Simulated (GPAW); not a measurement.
# LaTe (Fm-3m) in GPAW: a series of runs

The runs below take LaTe through single point, with PBE.

Program: GPAW 26.7.0. These are calculated values, not measurements. Logs are shortened: lines on timing, memory, paths and dates and some standing lists are left out, and cuts for length are marked. The log counts tension as positive stress, the text compression.

## Step 1: The structure

The structure is cubic, space group Fm-3m (No. 225). Conventional cell: a = 6.436 Å, b = 6.436 Å, c = 6.436 Å, α = 90.00°, β = 90.00°, γ = 90.00°. La (site symmetry m-3m) is surrounded by 6 Te at 3.22 Å. Te (site symmetry m-3m) is surrounded by 6 La at 3.22 Å.

## Step 2: Single point, PBE

run.py reads:

```python
from ase.dft.bandgap import bandgap
from ase.io import read, write
from ase.units import Bohr, GPa
from gpaw import GPAW, PW
from gpaw.elf import elf_from_dft_calculation

atoms = read('LaTe.xyz')

calc = GPAW(mode=PW(800),
            xc='PBE',
            kpts={'size': (7, 7, 7), 'gamma': True},
            occupations={'name': 'methfessel-paxton', 'order': 0, 'width': 0.014},
            nbands=21,
            convergence={'density': 1e-05, 'energy': 1e-05},
            maxiter=150,
            txt='gpaw.txt')
atoms.calc = calc
energy = atoms.get_potential_energy()
forces = atoms.get_forces()
stress = atoms.get_stress()
calc.write('gs.gpw')
write('result.traj', atoms)
print(f'Energy: {energy:.6f} eV')
print('Forces (eV/A):')
print(forces.round(4))
print('Stress (GPa):', (stress / GPa).round(3))
print('Fermi level:', round(calc.get_fermi_level(), 4), 'eV')
print(f'Gap: {bandgap(calc)[0]:.4f} eV, direct: {bandgap(calc, direct=True)[0]:.4f} eV')

# fields on the real-space grid
write('density.cube', atoms, data=calc.get_pseudo_density() * Bohr**3)
write('potential.cube', atoms, data=calc.get_electrostatic_potential())
write('elf.cube', atoms, data=elf_from_dft_calculation(calc).data)
```

LaTe.xyz reads:

```xyz
2
Lattice="0.0000000000 3.2180000000 3.2180000000 3.2180000000 0.0000000000 3.2180000000 3.2180000000 3.2180000000 0.0000000000" Properties=species:S:1:pos:R:3 pbc="T T T"
La     0.0000000000      0.0000000000      0.0000000000
Te     3.2180000000      3.2180000000      3.2180000000
```

Potentials or basis: GPAW PAW data sets (gpaw-data 1.2.1), pw.

On the command line:

```
$ OMP_NUM_THREADS=1 python run.py
```

gpaw.txt:

```text
__  _  _
 | _ |_)|_||  |
 |__||  | ||/\| - 26.7.0

Input parameters:
  mode=PW(ecut=800.0),
  convergence={'density': 1e-05, 'energy': 1e-05},
  kpts=MonkhorstPack(size=(7, 7, 7), gamma=True),
  maxiter=150,
  nbands=21,
  occupations=Occupations(name='methfessel-paxton', order=0, width=0.014),
  xc=XC(name='PBE')

Diagonalizing LCAO Hamiltonian
Converting LCAO to pw mode

                 Te

       La

Atoms  # Å, Bohr magnetons
|   | symbol |        x |        y |        z |    initial magnetic moments |
|---|--------|----------|----------|----------|-----------------------------|
| 0 |     La | 0.000000 | 0.000000 | 0.000000 | ( 0.0000,  0.0000,  0.0000) |
| 1 |     Te | 3.218000 | 3.218000 | 3.218000 | ( 0.0000,  0.0000,  0.0000) |

Unit cell  # Å
| periodic |        x |        y |        z |  lengths |    angles |
|----------|----------|----------|----------|----------|-----------|
|      yes | 0.000000 | 3.218000 | 3.218000 | 4.550939 | 60.000000 |
|      yes | 3.218000 | 0.000000 | 3.218000 | 4.550939 | 60.000000 |
|      yes | 3.218000 | 3.218000 | 0.000000 | 4.550939 | 60.000000 |

Number of symmetries: 48
Symmetry operations  # r_c * U_cc + t_c -> r_c
|    | kind |            matrix            |
|----|------|------------------------------|
|  0 |  σ   |  1, 0, 0,  1, 0,-1,  1,-1, 0 |
|  1 |  C2  |  1, 0, 0,  1,-1, 0,  1, 0,-1 |
|  2 |  E   |  1, 0, 0,  0, 1, 0,  0, 0, 1 |
|  3 |  σ   |  1, 0, 0,  0, 0, 1,  0, 1, 0 |
|  4 |  C4  |  1, 0,-1,  1, 0, 0,  1,-1, 0 |
|  5 |  S6  |  1, 0,-1,  1,-1, 0,  1, 0, 0 |
|  6 |  σ   |  1, 0,-1,  0, 1,-1,  0, 0,-1 |
|  7 |  C3  |  1, 0,-1,  0, 0,-1,  0, 1,-1 |
|  8 |  S6  |  1,-1, 0,  1, 0, 0,  1, 0,-1 |
|  9 |  C4  |  1,-1, 0,  1, 0,-1,  1, 0, 0 |
| 10 |  C3  |  1,-1, 0,  0,-1, 1,  0,-1, 0 |
| 11 |  σ   |  1,-1, 0,  0,-1, 0,  0,-1, 1 |
| 12 |  σ   |  0, 1, 0,  1, 0, 0,  0, 0, 1 |
| 13 |  C4  |  0, 1, 0,  0, 1,-1, -1, 1, 0 |
| 14 |  C3  |  0, 1, 0,  0, 0, 1,  1, 0, 0 |
| 15 |  S6  |  0, 1, 0, -1, 1, 0,  0, 1,-1 |
| 16 |  C2  |  0, 1,-1,  1, 0,-1,  0, 0,-1 |
| 17 |  σ   |  0, 1,-1,  0, 1, 0, -1, 1, 0 |
| 18 |  S4  |  0, 1,-1,  0, 0,-1,  1, 0,-1 |
| 19 |  C4  |  0, 1,-1, -1, 1, 0,  0, 1, 0 |
| 20 |  C3  |  0, 0, 1,  1, 0, 0,  0, 1, 0 |
| 21 |  σ   |  0, 0, 1,  0, 1, 0,  1, 0, 0 |
| 22 |  S6  |  0, 0, 1,  0,-1, 1, -1, 0, 1 |
| 23 |  C4  |  0, 0, 1, -1, 0, 1,  0,-1, 1 |
| 24 |  S4  |  0, 0,-1,  1, 0,-1,  0, 1,-1 |
| 25 |  C3  |  0, 0,-1,  0, 1,-1,  1, 0,-1 |
| 26 |  C2  |  0, 0,-1,  0,-1, 0, -1, 0, 0 |
| 27 |  S6  |  0, 0,-1, -1, 0, 0,  0,-1, 0 |
| 28 |  S4  |  0,-1, 1,  1,-1, 0,  0,-1, 0 |
| 29 |  C4  |  0,-1, 1,  0, 0, 1, -1, 0, 1 |
| 30 |  C2  |  0,-1, 1,  0,-1, 0,  1,-1, 0 |
| 31 |  σ   |  0,-1, 1, -1, 0, 1,  0, 0, 1 |
| 32 |  C3  |  0,-1, 0,  1,-1, 0,  0,-1, 1 |
| 33 |  S6  |  0,-1, 0,  0, 0,-1, -1, 0, 0 |
| 34 |  S4  |  0,-1, 0,  0,-1, 1,  1,-1, 0 |
| 35 |  C2  |  0,-1, 0, -1, 0, 0,  0, 0,-1 |
| 36 |  C2  | -1, 1, 0,  0, 1, 0,  0, 1,-1 |
| 37 |  S6  | -1, 1, 0,  0, 1,-1,  0, 1, 0 |
| 38 |  S4  | -1, 1, 0, -1, 0, 1, -1, 0, 0 |
| 39 |  C3  | -1, 1, 0, -1, 0, 0, -1, 0, 1 |
| 40 |  S6  | -1, 0, 1,  0, 0, 1,  0,-1, 1 |
| 41 |  C2  | -1, 0, 1,  0,-1, 1,  0, 0, 1 |
| 42 |  C3  | -1, 0, 1, -1, 1, 0, -1, 0, 0 |
| 43 |  S4  | -1, 0, 1, -1, 0, 0, -1, 1, 0 |
| 44 |  C2  | -1, 0, 0,  0, 0,-1,  0,-1, 0 |
| 45 |  i   | -1, 0, 0,  0,-1, 0,  0, 0,-1 |
| 46 |  σ   | -1, 0, 0, -1, 1, 0, -1, 0, 1 |
| 47 |  C2  | -1, 0, 0, -1, 0, 1, -1, 1, 0 |

BZ-sampling:
  Number of BZ points: 343
  Number of IBZ points: 20

[... 65 lines left out ...]
    |    d |        |      24.122 |    1.164 |
    |    f |        |      22.872 |    1.164 |

    Using partial waves for La as LCAO basis

  Te:
    name:    Tellurium
    Z:       52.0
    valence: 6
    core:    46
    charge:  0.0  # [|e|]
    compensation charges:
      type: gauss
      rc: 0.36  # [Å]
      lmax: 2
    cutoffs:
      filter: 2.09  # [Å]
      core: 3.17  # [Å]
    projectors
    | kind |    occ | energy [eV] | rcut [Å] |
    |------|--------|-------------|----------|
    |   5s |  2.000 |     -15.089 |    1.180 |
    |   5p |  4.000 |      -5.955 |    1.196 |
    |    s |        |      12.123 |    1.180 |
    |    p |        |      21.256 |    1.196 |
    |    d |        |       0.000 |    1.238 |

    Using partial waves for Te as LCAO basis

Reference energy: -415903.806155  # eV

eigensolver:
  PPCG
  Converge bands: occupied
  niter=2

density mixing:
  MSR1-Mixer
  Pratt-step length: 0.05
  Maximum mixing coefficient: 0.75
  Old densities: 10
  SVD Regularization: 0.005
  Good broyden scale: 1.0
  Trust region scale: 1.0
  Backstep threshold: 4.0
  History deletion threshold: 6.0
  Fourier metric: weight=20.0, sigma=0.015

occupation numbers:
  Methfessel-Paxton:
    width: 0.0140  # eV
    order: 0

poisson solver:
  ecut: 6400.0  # eV

xc functional:
  name: PBE with 2 nearest neighbor stencil

convergence criteria:
- Maximum integral of absolute [dens]ity change: 1e-05 electrons / valence electron
- Maximum [total energy] change in last 3 cyles: 1e-05 eV / valence electron
- Maximum integral of absolute [eigenst]ate change: 4e-08 eV^2 / valence electron
maximum number of iterations: 150

SCF iterations
|iter     | |      energy | eigst |  dens |
|---------|-|-------------|-------|-------|
|iter:   1| |  -11.090310 | -0.28 |       |
|iter:   2| |  -11.092244 | -2.57 | -1.39 |
|iter:   3| |  -11.104681 | -2.17 | -1.41 |
|iter:   4| |  -11.103542 | -2.90 | -1.89 |
|iter:   5| |  -11.102697 | -3.53 | -2.16 |
|iter:   6| |  -11.102730 | -5.05 | -2.91 |
|iter:   7| |  -11.102730c| -6.56 | -3.82 |
|iter:   8| |  -11.102730c| -7.52c| -4.44 |
|iter:   9| |  -11.102730c| -8.17c| -4.95 |
|iter:  10| |  -11.102730c| -8.31c| -5.89c|

Converged in 10 steps
Energy contributions relative to reference atoms: (reference = -415903.806155)

Energy contributions:
  Kinetic:          25.744982
  Coulomb:         -22.655353
  Zero:             -0.384071
  External:          0.000000
  Xc:              -13.808013
  Entropy:          -0.000550
  Spinorbit:         0.000000
  ----------------------------
  Free energy:     -11.103005
  Extrapolated:    -11.102730

dipole moment: (-41.064644, -41.064644, -41.064644)  # |e|*Ang

Fermi level: 9.381
Eigenvalues  # (at kpt = [0.000, 0.000, 0.000])
| band index |      eig [eV] | occ [0-2] |
|------------|---------------|-----------|
|          0 |       -24.196 |     2.000 |
|        ... |               |           |
|          3 |        -7.856 |     2.000 |
|          4 |        -3.031 |     2.000 |
|          5 |         6.961 |     2.000 |
|          6 |         6.961 |     2.000 |
|          7 |         6.961 |     2.000 |
|          8 |         9.266 |     2.000 |
[... 8 lines left out ...]
|         17 |        10.873 |     0.000 |
|         18 |        11.254 |     0.000 |
|        ... |               |           |
|         20 |        11.254 |     0.000 |

No gap
No difference between direct/indirect transitions

Forces  # eV/Ang
|       x |       y |        z |
|---------|---------|----------|
| 0.00000 | 0.00000 | -0.00000 |  # La   0
| 0.00000 | 0.00000 |  0.00000 |  # Te   1

Stress tensor  # eV/Ang^3
|         x |         y |         z |
|-----------|-----------|-----------|
| -0.008073 |  0.000000 |  0.000000 |
|  0.000000 | -0.008073 | -0.000000 |
|  0.000000 | -0.000000 | -0.008073 |

# Writing to gs.gpw (mode='')
```

It took 31 s on 1 thread of Arm Neoverse V1, shared host; peak memory 0.22 GiB.

What came out:

```
Free energy            : -11.1030 eV
Pressure               : 1.3 GPa
Band gap on the k mesh : none (metal or under the smearing width)
```

Caveat: one-centre terms of the f shell are cut off. Spin-orbit coupling is left out, which matters for the levels of La, Te.

## Step 3: Single point, PBE

run.py reads:

```python
from ase.dft.bandgap import bandgap
from ase.io import read, write
from ase.units import GPa
from gpaw import GPAW, PW

atoms = read('POSCAR')

calc = GPAW(mode=PW(800),
            xc='PBE',
            kpts={'size': (7, 7, 7), 'gamma': True},
            occupations={'name': 'methfessel-paxton', 'order': 0, 'width': 0.015},
            nbands=21,
            convergence={'density': 1e-05, 'energy': 1e-05},
            maxiter=150,
            txt='gpaw.txt')
atoms.calc = calc
energy = atoms.get_potential_energy()
forces = atoms.get_forces()
stress = atoms.get_stress()
calc.write('gs.gpw')
write('result.traj', atoms)
print(f'Energy: {energy:.6f} eV')
print('Forces (eV/A):')
print(forces.round(4))
print('Stress (GPa):', (stress / GPa).round(3))
print('Fermi level:', round(calc.get_fermi_level(), 4), 'eV')
print(f'Gap: {bandgap(calc)[0]:.4f} eV, direct: {bandgap(calc, direct=True)[0]:.4f} eV')
```

POSCAR reads:

```
LaTe
1.0
    0.0000000000      3.2180000000      3.2180000000
    3.2180000000      0.0000000000      3.2180000000
    3.2180000000      3.2180000000      0.0000000000
La Te
1 1
Direct
    0.0000000000      0.0000000000      0.0000000000
    0.5000000000      0.5000000000      0.5000000000
```

Potentials or basis: GPAW PAW data sets (gpaw-data 1.2.1), pw.

On the command line:

```
$ OMP_NUM_THREADS=1 python run.py
```

Wall time 30 s (1 thread of Arm Neoverse V1, shared host); peak memory 0.22 GiB.

Results (log left out):

| Quantity | Value |
| --- | --- |
| Free energy | -11.1030 eV |
| Pressure | 1.3 GPa |
| Band gap on the k mesh | none (metal or under the smearing width) |

Levels at points of the mesh, in eV from the Fermi level:
| k point | band 6 | band 7 | band 8 | band 9 | band 10 | band 11 | band 12 | band 13 |
| --- | --- | --- | --- | --- | --- | --- | --- | --- |
| (0.00, 0.00, 0.00) | -2.42 | -2.42 | -2.42 | -0.12 | -0.12 | -0.12 | 0.54 | 0.54 |

Caveat: one-centre terms of the f shell are cut off. Spin-orbit coupling is left out, which matters for the levels of La, Te.

[end of part 1 of 2]
